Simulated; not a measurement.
# ZrS: a line through a two-coordinate scan

One table from this session's results is given with a row withheld; the runs are named, their logs left out.

The COD entry's cell or inner coordinates are ideal or old and differ from later refinements, so a difference from it is no clean test against experiment.

Method: DFT PBE, scalar-relativistic, plane waves, PAW.

30 further runs of the same task are left out: 1 for a known fault of the program, 29 set aside as unsound or not needed. Runs told in other sessions of the task aren't counted.

## The starting structure

It takes space group Fm-3m (No. 225, cubic). The conventional cell has a = 5.229 Å, b = 5.229 Å, c = 5.229 Å, α = 90.00°, β = 90.00°, γ = 90.00°. Around Zr (site symmetry m-3m) lie 6 S at 2.61 Å. Around S (site symmetry m-3m) lie 6 Zr at 2.61 Å.

Coordinates:

```
CELL_PARAMETERS angstrom
0.00000 2.61449 2.61449
2.61449 0.00000 2.61449
2.61449 2.61449 0.00000
ATOMIC_POSITIONS crystal
Zr 0.00000 0.00000 0.00000
S 0.50000 0.50000 0.50000
```

This cell was relaxed beforehand with the same method: volume 17.87 Å³/atom, gap on the mesh none (metal).

## What is varied

The energy is mapped over volume and a fixed ferromagnetic moment.

The axes are (1) volume per atom: 7 values from 14.65 to 21.09 Å³; (2) total spin moment of the cell, held fixed: 9 values from 0.000 to 1.000 μB.

Nothing else is relaxed (shape and fractional coordinates fixed). Points are written as (first, second).

Set-up of the first run:

input.yaml

```yaml
crystal:
  lattice:
    - [0.0, 2.5054282053, 2.5054282053]
    - [2.5054282053, 0.0, 2.5054282053]
    - [2.5054282053, 2.5054282053, 0.0]
  atoms:
    - { symbol: Zr, position: [0.0, 0.0, 0.0] }
    - { symbol: S, position: [0.5, 0.5, 0.5] }
basis:
  ecutwfc: 420
kpoints:
  mp_grid: { grid: [16, 16, 16] }
hamiltonian:
  xc: pbe
  pseudopotentials: { kind: paw, paw: { folder: soft_1 } }
scf:
  occupations: { method: gaussian, width: 0.15 }
  lower_state_search: "off"
output:
  forces: true
  stress: true
  eigenvalues: true
```

Run with:

```bash
dft run input.yaml --threads 2 --pin off --max-ram 4096MiB --backend cpu --events-out ev --progress --plain --runs-dir out
```

Among the steps run: Grid point (15.73 Å³, 0.000 μB); The run at (17.87 Å³, 0.000 μB); The run at (18.94 Å³, 0.000 μB); Grid point (20.02 Å³, 0.000 μB); Point (21.09 Å³, 0.000 μB).

One of the session's tables, all rows but one given; the rest of the session is left out.

```
volume per atom (Å³)  energy (meV/atom)  pressure (GPa)
               14.65                343            41.0
               15.73                134            22.6
               16.80                 30             9.4
               17.87                  0             0.0
               18.94                 24            −6.9
               20.02                  ?               ?
               21.09                178           −15.2
```

Q: Estimate the row for volume per atom (Å³) = 20.02 from the others.

Worked estimate for «energy (meV/atom)». A straight line through the neighbours (18.94, 24) and (21.09, 178) gives 24 + (178 − 24) × (20.02 − 18.94) / (21.09 − 18.94) = 101; a parabola fitted to 3 rows on both sides gives 84.

As computed: energy (meV/atom): 87; pressure (GPa): −11.7. In «energy (meV/atom)» the line misses by +14 and the parabola by -3.

Energies count from the lowest point of the line. Rows without a step come from runs not printed here or follow by symmetry.

Three points round the minimum, joined by a parabola, put the minimum at 17.924 Å³, with a curvature of about 47 meV/atom per (Å³)². The well is lopsided: two grid steps out, the energy rises by 134 meV/atom towards smaller values and 87 meV/atom towards larger ones. The highest point computed, at 14.65 Å³, lies 343 meV/atom above the lowest.

Cost: 7 of the runs behind this (inputs of 2 atoms) needed 4.3 s to 10 min of wall time each (median 5.5 s), on 2 threads of Arm Neoverse N1. The hosts were shared, and the program was a development build.
